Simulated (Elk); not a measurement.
Files that Elk wrote for TaNi$_{2}$, in atomic units. Level of theory: Elk 11.2.3 with local patches, DFT, PBE, all-electron APW+lo, Dirac cores, scalar-relativistic bands.

```xyz
3
Lattice="-1.5800 1.5800 3.9750 1.5800 -1.5800 3.9750 1.5800 1.5800 -3.9750" Properties=species:S:1:pos:R:3 pbc="T T T"
Ta    0.0000    0.0000    0.0000
Ni    0.0000    0.0000    2.6474
Ni    0.0000    0.0000    5.3027
```

The cell comes from COD entry 1522278, which wasn't checked; take it as a given geometry.

Settings: a Γ-centred 13×13×13 k mesh, Fermi–Dirac smearing of 0.0544 eV, R·Kmax = 8 on the mean sphere radius, lmax = 10, spin-polarised from start moments Ni2 up, Ni3 up (the moments died away, and the run ended non-magnetic); no run of a second program bears this one out, and levels, gaps and moments can depend on Elk's basis and start.

EVALCORE.OUT

```
Species :    1 (Ta), atom :    1
 n =  1, l =  0, k =  1 :   -2471.933517    
 n =  2, l =  0, k =  1 :   -423.9481285    
 n =  2, l =  1, k =  1 :   -405.0943937    
 n =  2, l =  1, k =  2 :   -358.4096696    
 n =  3, l =  0, k =  1 :   -96.67177161    
 n =  3, l =  1, k =  1 :   -88.30342502    
 n =  3, l =  1, k =  2 :   -78.25220904    
 n =  3, l =  2, k =  2 :   -64.14445113    
 n =  3, l =  2, k =  3 :   -61.95541301    
 n =  4, l =  0, k =  1 :   -19.24924336    
 n =  4, l =  1, k =  1 :   -15.80066286    
 n =  4, l =  1, k =  2 :   -13.48646592    
 n =  4, l =  2, k =  2 :   -7.825558150    
 n =  4, l =  2, k =  3 :   -7.400451908    
Species :    2 (Ni), atom :    1
 n =  1, l =  0, k =  1 :   -301.0386198    
 n =  2, l =  0, k =  1 :   -35.38139919    
 n =  2, l =  1, k =  1 :   -30.77362705    
 n =  2, l =  1, k =  2 :   -30.13104210    
 n =  3, l =  0, k =  1 :   -3.390130631    
Species :    2 (Ni), atom :    2
 n =  1, l =  0, k =  1 :   -301.0386198    
 n =  2, l =  0, k =  1 :   -35.38139919    
 n =  2, l =  1, k =  1 :   -30.77362705    
 n =  2, l =  1, k =  2 :   -30.13104210    
 n =  3, l =  0, k =  1 :   -3.390130631
```

LINENGY.OUT

```
Species : 1 (Ta), atom : 1
 APW functions :
  l = 0, energy derivative = 0 :   0.1500000000    
  l = 1, energy derivative = 0 :   0.1500000000    
  l = 2, energy derivative = 0 :   0.1500000000    
  l = 3, energy derivative = 0 :   0.1500000000    
  l = 4, energy derivative = 0 :   0.1500000000    
  l = 5, energy derivative = 0 :   0.1500000000    
  l = 6, energy derivative = 0 :   0.1500000000    
  l = 7, energy derivative = 0 :   0.1500000000    
  l = 8, energy derivative = 0 :   0.1500000000    
  l = 9, energy derivative = 0 :   0.1500000000    
  l = 10, energy derivative = 0 :   0.1500000000    
 local-orbital functions :
  l.o. = 1, l = 0, energy derivative = 0 :   0.1500000000    
  l.o. = 1, l = 0, energy derivative = 1 :   0.1500000000    
  l.o. = 2, l = 1, energy derivative = 0 :   0.1500000000    
  l.o. = 2, l = 1, energy derivative = 1 :   0.1500000000    
  l.o. = 3, l = 2, energy derivative = 0 :   0.1500000000    
  l.o. = 3, l = 2, energy derivative = 1 :   0.1500000000    
  l.o. = 4, l = 3, energy derivative = 0 :   0.1500000000    
  l.o. = 4, l = 3, energy derivative = 1 :   0.1500000000    
  l.o. = 5, l = 3, energy derivative = 0 :   0.1500000000    
  l.o. = 5, l = 3, energy derivative = 0 :  -0.3259683536    
  l.o. = 6, l = 0, energy derivative = 0 :   0.1500000000    
  l.o. = 6, l = 0, energy derivative = 0 :   -2.096143810    
  l.o. = 7, l = 1, energy derivative = 0 :   0.1500000000    
  l.o. = 7, l = 1, energy derivative = 0 :  -0.8548785048    
  l.o. = 8, l = 3, energy derivative = 0 :   0.1500000000    
  l.o. = 8, l = 3, energy derivative = 1 :   0.1500000000    
  l.o. = 8, l = 3, energy derivative = 2 :   0.1500000000    
Species : 2 (Ni), atom : 1
 APW functions :
  l = 0, energy derivative = 0 :   0.1500000000    
  l = 1, energy derivative = 0 :   0.1500000000    
  l = 2, energy derivative = 0 :   0.1500000000    
  l = 3, energy derivative = 0 :   0.1500000000    
  l = 4, energy derivative = 0 :   0.1500000000    
  l = 5, energy derivative = 0 :   0.1500000000    
  l = 6, energy derivative = 0 :   0.1500000000    
  l = 7, energy derivative = 0 :   0.1500000000    
  l = 8, energy derivative = 0 :   0.1500000000    
  l = 9, energy derivative = 0 :   0.1500000000    
  l = 10, energy derivative = 0 :   0.1500000000    
 local-orbital functions :
  l.o. = 1, l = 0, energy derivative = 0 :   0.1500000000    
  l.o. = 1, l = 0, energy derivative = 1 :   0.1500000000    
  l.o. = 2, l = 1, energy derivative = 0 :   0.1500000000    
  l.o. = 2, l = 1, energy derivative = 1 :   0.1500000000    
  l.o. = 3, l = 2, energy derivative = 0 :   0.1500000000    
  l.o. = 3, l = 2, energy derivative = 1 :   0.1500000000    
  l.o. = 4, l = 1, energy derivative = 0 :   0.1500000000    
  l.o. = 4, l = 1, energy derivative = 0 :   -1.934220233    
  l.o. = 5, l = 2, energy derivative = 0 :   0.1500000000    
  l.o. = 5, l = 2, energy derivative = 0 :   0.3782127746    
  l.o. = 6, l = 2, energy derivative = 0 :   0.1500000000    
  l.o. = 6, l = 2, energy derivative = 1 :   0.1500000000    
  l.o. = 6, l = 2, energy derivative = 2 :   0.1500000000    
Species : 2 (Ni), atom : 2
 APW functions :
  l = 0, energy derivative = 0 :   0.1500000000    
  l = 1, energy derivative = 0 :   0.1500000000    
  l = 2, energy derivative = 0 :   0.1500000000    
  l = 3, energy derivative = 0 :   0.1500000000    
  l = 4, energy derivative = 0 :   0.1500000000    
  l = 5, energy derivative = 0 :   0.1500000000    
  l = 6, energy derivative = 0 :   0.1500000000    
  l = 7, energy derivative = 0 :   0.1500000000    
  l = 8, energy derivative = 0 :   0.1500000000    
  l = 9, energy derivative = 0 :   0.1500000000    
  l = 10, energy derivative = 0 :   0.1500000000    
 local-orbital functions :
  l.o. = 1, l = 0, energy derivative = 0 :   0.1500000000    
  l.o. = 1, l = 0, energy derivative = 1 :   0.1500000000    
  l.o. = 2, l = 1, energy derivative = 0 :   0.1500000000    
  l.o. = 2, l = 1, energy derivative = 1 :   0.1500000000    
  l.o. = 3, l = 2, energy derivative = 0 :   0.1500000000    
  l.o. = 3, l = 2, energy derivative = 1 :   0.1500000000    
  l.o. = 4, l = 1, energy derivative = 0 :   0.1500000000    
  l.o. = 4, l = 1, energy derivative = 0 :   -1.934220233    
  l.o. = 5, l = 2, energy derivative = 0 :   0.1500000000    
  l.o. = 5, l = 2, energy derivative = 0 :   0.3782127746    
  l.o. = 6, l = 2, energy derivative = 0 :   0.1500000000    
  l.o. = 6, l = 2, energy derivative = 1 :   0.1500000000    
  l.o. = 6, l = 2, energy derivative = 2 :   0.1500000000
```

Task: The reference level, the Fermi level, lies at 0.40644 Ha. How far below it, in eV, is the 4p1/2 level of the first atom?

Result: 441.02 eV.

Timing: the Elk run behind this (3 atoms in its input) took 55 min of wall time on one thread (processor not recorded). Launch command: `OMP_NUM_THREADS=1 elk`.
